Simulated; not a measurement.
# Rb: relaxing the structure by PAW and LAPW

Where does Rb settle (cell and atoms relaxed from the given volume), by PAW and LAPW? Both runs start alike, so that frozen cores can be judged against all electrons.

The COD entry's cell or inner coordinates are ideal or old and differ from later refinements, so a difference from it is no clean test against experiment.

Method: DFT PBE, scalar-relativistic.

## 1. The structure to begin with

Symmetry: Im-3m, No. 229, cubic system. The conventional cell has a = 5.605 Å, b = 5.605 Å, c = 5.605 Å, α = 90.00°, β = 90.00°, γ = 90.00°.

Coordinates:

```
Rb
1.0
    -2.80250    2.80250    2.80250
     2.80250   -2.80250    2.80250
     2.80250    2.80250   -2.80250
Rb
1
Direct
  0.00000 0.00000 0.00000
```

The cell comes from a crystallographic database entry that wasn't checked; take it as a given geometry, which may be far from equilibrium.

## 2. PAW on the default files

File input.yaml:

```yaml
crystal:
  lattice:
    - [-2.8025, 2.8025, 2.8025]
    - [2.8025, -2.8025, 2.8025]
    - [2.8025, 2.8025, -2.8025]
  atoms:
    - { symbol: Rb, position: [0.0, 0.0, 0.0] }
kpoints:
  mp_grid: { grid: [8, 8, 8] }
scf:
  occupations: { method: fermi_dirac, width: 0.05 }
hamiltonian:
  xc: pbe
  pseudopotentials: { kind: paw }
output:
  forces: true
  stress: true
  efg: { contact_densities: true }
  write_density: true
  write_potential: true
  elf: true
  volumetric_format: npy
relax:
  f_tol: 0.005
  max_steps: 80
  cell: {}
```

Started as:

```sh
> dft run input.yaml --threads 1 --pin off --max-ram 2048MiB --backend cpu --events-out ev --progress --plain --runs-dir out
```

## 3. LAPW, all electrons

Changes to input.yaml since step 2:

```diff
@@ -13,3 +13,3 @@
   xc: pbe
-  pseudopotentials: { kind: paw }
+  pseudopotentials: { kind: all_electron, lapw: { basis_error: 0.001 } }
 output:
@@ -17,7 +17,2 @@
   stress: true
-  efg: { contact_densities: true }
-  write_density: true
-  write_potential: true
-  elf: true
-  volumetric_format: npy
 relax:
```

Before running it: what results should come out? Wanted: PAW: cell; PAW: volume; PAW: energy gained; PAW: accepted moves; PAW: space group; LAPW: cell; LAPW: volume; LAPW: energy gained; LAPW: accepted moves.

**Answer**, as computed:

```
            quantity                                                                         value
           PAW: cell  a = 4.912 Å, b = 4.912 Å, c = 4.912 Å, α = 109.47°, β = 109.47°, γ = 109.47°
         PAW: volume                                                                91.260 Å³/atom
  PAW: energy gained                                                                  1.1 meV/atom
 PAW: accepted moves                                                                             2
    PAW: space group                                                                 Im-3m → Im-3m
          LAPW: cell  a = 4.913 Å, b = 4.913 Å, c = 4.913 Å, α = 109.47°, β = 109.47°, γ = 109.47°
        LAPW: volume                                                                91.279 Å³/atom
 LAPW: energy gained                                                                  1.2 meV/atom
LAPW: accepted moves                                                                             2
   LAPW: space group                                                                 Im-3m → Im-3m
```

**Reading.** By PAW the volume changes by +3.7 % in 2 moves, and the energy falls by 1.1 meV/atom. PAW's final volume lies -0.02 % from LAPW's, and its energy gain differs from LAPW's by less than 0.1 meV/atom.

**Sources of the measured values.**

The values concern bulk body-centred cubic rubidium and come from reference works. They suit a check of the overall phonon scale and cell size better than a fine test of method.

At 12 K the zone-boundary frequencies at N are 0.34 ± 0.02 THz for the T1 branch, 0.96 ± 0.03 THz for T2 and 1.50 ± 0.02 THz for the longitudinal branch [2]. At H, where the longitudinal and transverse modes are degenerate, the frequency is 1.385 ± 0.015 THz [2]. The soft T1 mode at N is the least sharply determined of these in relative terms, with an uncertainty of about 6 % of its value.

A second set gives measured frequencies extrapolated to 0 K at two lattice constants, 0.562 nm (near zero pressure) and 0.539 nm (0.43 GPa), each frequency carrying ± 0.02 THz [1]. On compression the longitudinal modes rise from 0.50 to 0.60 THz at q = (0.2,0,0) and from 0.85 to 1.02 THz at (0.2,0.2,0) [1]. The transverse mode at (0.2,0,0) goes from 0.42 to 0.45 THz, and T1 at (0.3,0.3,0) from 0.28 to 0.32 THz [1]. The longitudinal shifts stand well clear of the uncertainties, whereas the transverse ones are comparable to them and constrain a calculated pressure dependence only weakly. These frequencies are best compared with phonons calculated at the stated lattice constants, so that an error in the calculated equilibrium volume does not enter.

The cubic cell edge is 5.63 Å at about 88 K [4]. This is an old value, and the edge near 5 K is slightly smaller, roughly 5.6 Å. The density at 20 °C is 1.53 g/cm³ [3]. Thermal expansion makes this density roughly 6 % lower than that of the crystal near 0 K, so a static calculation should not be fitted to it directly.

Sources

[1] a printed reference work, on phonon frequencies of alkali metals under pressure
[2] a printed reference work, on phonon frequencies and Debye temperatures of simple metals
[3] a printed reference work, on properties of the alkali metals
[4] a printed reference work, on crystal structures and lattice constants of elements

Run times: of two timed runs behind this, the shorter needed 2.5 s of wall time and the longer 5.8 s, on one thread of Arm Neoverse V2. The hosts were shared, and the program was a development build.
